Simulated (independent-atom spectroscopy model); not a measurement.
Mg₂Ge: ion backscattering

Material: Mg₂Ge, density 3.104 g/cm³ (from a cell in the Crystallography Open Database). Simulated ion backscattering from a thin film (Rutherford cross sections with L'Ecuyer screening, mean atomic weights, no energy loss or resonances); ideal resolution, and atoms about as light as the ion give no peak.

Input settings:

```yaml
task: "rbs"
elements: ["Mg", "Ge"]
counts: [2, 1]
density: 3.104   # g/cm^3
ion: "He"
ion_energy: 1.5   # MeV
scattering_angle: 170   # deg
```

Conditions: 1.5 MeV ⁴He ions, scattering angle 170°.

```tsv
energy (keV)	assignment	relative intensity	kinematic factor	cross section (b/sr)
775	Mg	26.9	0.5170	0.318
1205	Ge	100.0	0.8033	2.36
```
